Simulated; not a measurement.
# Ti2O3: a stacking-fault curve

This session takes Ti2O3 and sets out to slide the crystal rigidly across a (0 0 1) plane.

Computed with an electronic-structure code (DFT r2SCAN, scalar-relativistic, plane waves, PAW, unless a step's input says otherwise).

1 further run of the same task is left out (set aside as unsound or not needed). Runs told in other sessions of the task aren't counted.

## (1) The system as given

It takes space group P2_1/m (No. 11, monoclinic). The conventional cell has a = 5.157 Å, b = 3.008 Å, c = 7.227 Å, α = 90.00°, β = 101.90°, γ = 90.00°. Ti (site symmetry m) is surrounded by 6 O at 1.92 to 2.16 Å. Ti (site symmetry m) has 6 O at 2.03 to 2.11 Å in its first shell of neighbours. O (site symmetry m) is surrounded by 5 Ti at 2.08 to 2.16 Å. O (site symmetry m) is surrounded by 3 Ti at 1.92 to 2.03 Å. O (site symmetry m) is surrounded by 4 Ti at 2.00 to 2.06 Å.

As a file:

```xyz
20
Lattice="-5.1566 0.0000 0.0064 0.0000 -3.0078 0.0000 2.1934 0.0000 14.1415" Properties=species:S:1:pos:R:3 pbc="T T T"
Ti   -0.1610   -2.2559    4.6688
Ti   -1.6426   -2.2559   11.7427
Ti   -3.8085   -2.2559    0.1671
Ti   -0.1336   -2.2559    7.2347
Ti   -2.8296   -0.7520    6.9132
Ti    0.8453   -0.7520   13.9808
Ti   -1.3207   -0.7520    2.4052
Ti   -2.8023   -0.7520    9.4791
O    -0.9548   -0.7520    6.0025
O    -2.4364   -0.7520   13.0764
O     0.3336   -0.7520    3.5810
O    -1.1480   -0.7520   10.6550
O    -3.7282   -2.2559    5.8962
O    -0.0532   -2.2559   12.9637
O    -2.9100   -0.7520    1.1842
O     0.7650   -0.7520    8.2517
O    -1.8152   -2.2559    3.4929
O    -3.2968   -2.2559   10.5669
O    -0.5268   -2.2559    1.0715
O    -2.0084   -2.2559    8.1454
```

It goes back to an entry of the Materials Project, which need not be the stable form.

It is built from the cell relaxed beforehand with the same method (10.97 Å³/atom).

## (2) The reference cell

The cell is repeated 2 times, 20 atoms in all. The reference gives a free energy of -26887.9052 eV, pressure 0.00 GPa, largest force 0.004 eV/Å and gap on the mesh 0.37 eV. It was computed beforehand with the settings of the runs below.

## (3) The scan: a stacking-fault curve

The cut lies on the cell's a–b face, a (0 0 1) plane of area 15.51 Å², between layers 1.22 Å apart (O below, Ti above); the cell is 14.1 Å thick. Vector c is tilted by f times 1·a + 0·b (length 5.157 Å) with the atoms' Cartesian places fixed: one unrelaxed fault per cell.

## (4) f = 0.200

The input, input.yaml:

```yaml
crystal:
  lattice:
    - [-5.1565949348, 0.0, 0.0063918556]
    - [0.0, -3.0078148287, 0.0]
    - [1.1620688605, 0.0, 14.1427873681]
  atoms:
    - { symbol: Ti, position: [0.1309362897, 0.75, 0.2033708825] }
    - { symbol: Ti, position: [0.5309362897, 0.75, 0.7033708825] }
    - { symbol: Ti, position: [0.5665062764, 0.75, 0.884783512] }
    - { symbol: Ti, position: [0.1665062764, 0.75, 0.384783512] }
    - { symbol: Ti, position: [0.6841737236, 0.25, 0.361816488] }
    - { symbol: Ti, position: [0.0841737236, 0.25, 0.861816488] }
    - { symbol: Ti, position: [0.3197437103, 0.25, 0.0432291175] }
    - { symbol: Ti, position: [0.7197437103, 0.25, 0.5432291175] }
    - { symbol: O, position: [0.3061221757, 0.25, 0.2975920712] }
    - { symbol: O, position: [0.7061221757, 0.25, 0.7975920712] }
    - { symbol: O, position: [0.017714438, 0.25, 0.1265073242] }
    - { symbol: O, position: [0.417714438, 0.25, 0.6265073242] }
    - { symbol: O, position: [0.8422028358, 0.75, 0.2898332788] }
    - { symbol: O, position: [0.2422028358, 0.75, 0.7898332788] }
    - { symbol: O, position: [0.4084771642, 0.25, 0.9567667212] }
    - { symbol: O, position: [0.0084771642, 0.25, 0.4567667212] }
    - { symbol: O, position: [0.432965562, 0.75, 0.1200926758] }
    - { symbol: O, position: [0.832965562, 0.75, 0.6200926758] }
    - { symbol: O, position: [-0.0554421757, 0.75, 0.9490079288] }
    - { symbol: O, position: [0.5445578243, 0.75, 0.4490079288] }
basis:
  ecutwfc: 500
kpoints:
  mp_grid: { grid: [7, 11, 3] }
hamiltonian:
  xc: r2scan
scf:
  occupations: { method: gaussian, width: 0.03 }
output:
  forces: true
  stress: true
  eigenvalues: true
```

Run with:

```bash
dft run input.yaml --threads 2 --pin off --max-ram 5120MiB --backend cpu --events-out ev --progress --plain --runs-dir out
```

## (5) At f = 0.400

The input, input.yaml:

```yaml
crystal:
  lattice:
    - [-5.1565949348, 0.0, 0.0063918556]
    - [0.0, -3.0078148287, 0.0]
    - [0.1307498736, 0.0, 14.1440657392]
  atoms:
    - { symbol: Ti, position: [0.0902621132, 0.75, 0.2033708825] }
    - { symbol: Ti, position: [0.3902621132, 0.75, 0.7033708825] }
    - { symbol: Ti, position: [0.389549574, 0.75, 0.884783512] }
    - { symbol: Ti, position: [0.089549574, 0.75, 0.384783512] }
    - { symbol: Ti, position: [0.611810426, 0.25, 0.361816488] }
    - { symbol: Ti, position: [-0.088189574, 0.25, 0.861816488] }
    - { symbol: Ti, position: [0.3110978868, 0.25, 0.0432291175] }
    - { symbol: Ti, position: [0.6110978868, 0.25, 0.5432291175] }
    - { symbol: O, position: [0.2466037614, 0.25, 0.2975920712] }
    - { symbol: O, position: [0.5466037614, 0.25, 0.7975920712] }
    - { symbol: O, position: [-0.0075870269, 0.25, 0.1265073242] }
    - { symbol: O, position: [0.2924129731, 0.25, 0.6265073242] }
    - { symbol: O, position: [0.7842361801, 0.75, 0.2898332788] }
    - { symbol: O, position: [0.0842361801, 0.75, 0.7898332788] }
    - { symbol: O, position: [0.2171238199, 0.25, 0.9567667212] }
    - { symbol: O, position: [-0.0828761801, 0.25, 0.4567667212] }
    - { symbol: O, position: [0.4089470269, 0.75, 0.1200926758] }
    - { symbol: O, position: [0.7089470269, 0.75, 0.6200926758] }
    - { symbol: O, position: [-0.2452437614, 0.75, 0.9490079288] }
    - { symbol: O, position: [0.4547562386, 0.75, 0.4490079288] }
basis:
  ecutwfc: 500
kpoints:
  mp_grid: { grid: [7, 11, 3] }
hamiltonian:
  xc: r2scan
scf:
  occupations: { method: gaussian, width: 0.03 }
output:
  forces: true
  stress: true
  eigenvalues: true
```

## (6) f = 0.600

The input, input.yaml:

```yaml
crystal:
  lattice:
    - [-5.1565949348, 0.0, 0.0063918556]
    - [0.0, -3.0078148287, 0.0]
    - [-0.9005691134, 0.0, 14.1453441104]
  atoms:
    - { symbol: Ti, position: [0.0495879367, 0.75, 0.2033708825] }
    - { symbol: Ti, position: [0.2495879367, 0.75, 0.7033708825] }
    - { symbol: Ti, position: [0.2125928716, 0.75, 0.884783512] }
    - { symbol: Ti, position: [0.0125928716, 0.75, 0.384783512] }
    - { symbol: Ti, position: [0.5394471284, 0.25, 0.361816488] }
    - { symbol: Ti, position: [-0.2605528716, 0.25, 0.861816488] }
    - { symbol: Ti, position: [0.3024520633, 0.25, 0.0432291175] }
    - { symbol: Ti, position: [0.5024520633, 0.25, 0.5432291175] }
    - { symbol: O, position: [0.1870853472, 0.25, 0.2975920712] }
    - { symbol: O, position: [0.3870853472, 0.25, 0.7975920712] }
    - { symbol: O, position: [-0.0328884917, 0.25, 0.1265073242] }
    - { symbol: O, position: [0.1671115083, 0.25, 0.6265073242] }
    - { symbol: O, position: [0.7262695243, 0.75, 0.2898332788] }
    - { symbol: O, position: [-0.0737304757, 0.75, 0.7898332788] }
    - { symbol: O, position: [0.0257704757, 0.25, 0.9567667212] }
    - { symbol: O, position: [-0.1742295243, 0.25, 0.4567667212] }
    - { symbol: O, position: [0.3849284917, 0.75, 0.1200926758] }
    - { symbol: O, position: [0.5849284917, 0.75, 0.6200926758] }
    - { symbol: O, position: [-0.4350453472, 0.75, 0.9490079288] }
    - { symbol: O, position: [0.3649546528, 0.75, 0.4490079288] }
basis:
  ecutwfc: 500
kpoints:
  mp_grid: { grid: [7, 11, 3] }
hamiltonian:
  xc: r2scan
scf:
  occupations: { method: gaussian, width: 0.03 }
output:
  forces: true
  stress: true
  eigenvalues: true
```

(Steps that only read results are left out.)

**Question.** What will these runs give? Wanted: largest shear traction sampled.

**Answer**, as computed:

```
                      quantity                    value
  highest fault energy sampled  9804 mJ/m² at f = 0.400
largest shear traction sampled                158.6 GPa
```

The highest point computed is 9804 mJ/m², at f = 0.400; the true top can lie between points. The values are for rigid blocks: relaxation normal to the plane would bring them down. The gap on the mesh, 0.37 eV at the start, reads zero at f = 0.400. The final runs have no spin polarisation, so a magnetic state may lie lower. Where forces pass 15 eV/Å atoms stand far too close, the PAW spheres overlap strongly and those numbers are rough.

Wall times, where recorded: r2SCAN single point (4 runs, 20 atoms), 46 s to 2.2 min each; r2SCAN cell relaxation (10 atoms), 3.6 min. They ran on 2 threads of Intel Xeon 6975P-C (Granite Rapids). Each time covers all that its run computed. The hosts were shared with other jobs. The program was a development build.
